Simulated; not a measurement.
Cell and atoms are relaxed with the symmetry kept. Start:

```xyz
4
Lattice="1.9610 1.1322 6.5505 -1.9610 1.1322 6.5505 0.0000 -2.2644 6.5505" Properties=species:S:1:pos:R:3 pbc="T T T"
Ag    0.0000    0.0000    9.8257
As    0.0000    0.0000    0.0000
Se    0.0000    0.0000    4.9969
Se    0.0000    0.0000   14.6545
```

These are results of DFT PBE+D3(BJ), scalar-relativistic, plane waves, PAW, not measurements.

Plane waves to 420 eV, a k mesh through Γ of 12×12×12 on the computed 4-atom cell and Gaussian smearing (0.10 eV); no spin polarisation.

**Question.** What does it relax to?

**Answer.** The volume decreases by 1.02 Å³/atom to 20.80 Å³/atom, and the energy falls by 10.4 meV/atom. Final structure:
```yaml
crystal:
  lattice:
    - [1.93548, 1.11745, 6.41142]
    - [-1.93548, 1.11745, 6.41142]
    - [0.00000, -2.23490, 6.41142]
  atoms:
    - { symbol: Ag, position: [0.50000, 0.50000, 0.50000] }
    - { symbol: As, position: [0.00000, 0.00000, 0.00000] }
    - { symbol: Se, position: [0.25339, 0.25339, 0.25339] }
    - { symbol: Se, position: [0.74661, 0.74661, 0.74661] }
```

Cost: 1 run of about 1.5 core-minutes, on Intel Xeon 6975P-C (Granite Rapids) (shared hosts).